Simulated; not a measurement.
Write the native input for the program that does the following.

- Task: band structure
- Functional: HSE06
- Potentials or basis: built-in PAW
- Cutoff: 420 eV (not typed: the program's choice for these potentials)
- k mesh: 6 × 6 × 4
- Occupations: fermi-dirac, width 0.05 eV
- Spin: no spin polarisation
- Path: [["G", "X", "M", "G", "Z", "R", "A", "Z"], ["X", "R"], ["M", "A"]]
- Points for each segment of the path: 4

Crystal: Zn2SeS.

```
Se Zn S
1.0
     3.90929    0.00000    0.00000
     0.00000    3.90929    0.00000
     0.00000    0.00000    5.52212
Se Zn S
1 2 1
Direct
  0.00000 0.00000 0.50000
  0.00000 0.50000 0.23694
  0.50000 0.00000 0.76306
  0.50000 0.50000 0.00000
```

The cell comes from a database or a generator and needn't be the stable form of this composition.

The input as run:

input

```
crystal:
  lattice:
    - [3.90928706, 0.0, 0.0]
    - [0.0, 3.90928706, 0.0]
    - [0.0, 0.0, 5.52211514]
  atoms:
    - { symbol: Se, position: [0.0, 0.0, 0.5] }
    - { symbol: Zn, position: [0.0, 0.5, 0.23693637] }
    - { symbol: Zn, position: [0.5, 0.0, 0.76306363] }
    - { symbol: S, position: [0.5, 0.5, 0.0] }
hamiltonian:
  xc: hse06
  pseudopotentials: { kind: paw }
kpoints:
  mp_grid: { grid: [6, 6, 4] }
  band_path:
    path:
      - [[0.0, 0.0, 0.0], [0.0, 0.5, 0.0], [0.5, 0.5, 0.0], [0.0, 0.0, 0.0], [0.0, 0.0, 0.5], [0.0, 0.5, 0.5], [0.5, 0.5, 0.5], [0.0, 0.0, 0.5]]
      - [[0.0, 0.5, 0.0], [0.0, 0.5, 0.5]]
      - [[0.5, 0.5, 0.0], [0.5, 0.5, 0.5]]
    npoints: 4
scf:
  occupations: { method: fermi_dirac, width: 0.05 }
  n_extra_bands: 10
output:
  forces: true
  stress: true
  eigenvalues: true
  fatbands: false
```

Results of the run:

| Quantity | Value |
| --- | --- |
| Pressure | 1.4 GPa |
| Largest force | 0.018 eV/Å |
| Band gap on the k mesh | 2.76 eV, direct |
| Band gap along the path | 2.76 eV, direct |

Caveat: the PAW data sets come from PBE, with cores solved anew for the run's functional, which leaves a small shift of forces and pressure; the thresholds are loose for stress.

It took 110 s on 1 × NVIDIA H100 80GB HBM3 with 2 threads of AMD EPYC 7R13 Processor (Zen 3), on a shared host, peak memory 3.7 GiB.
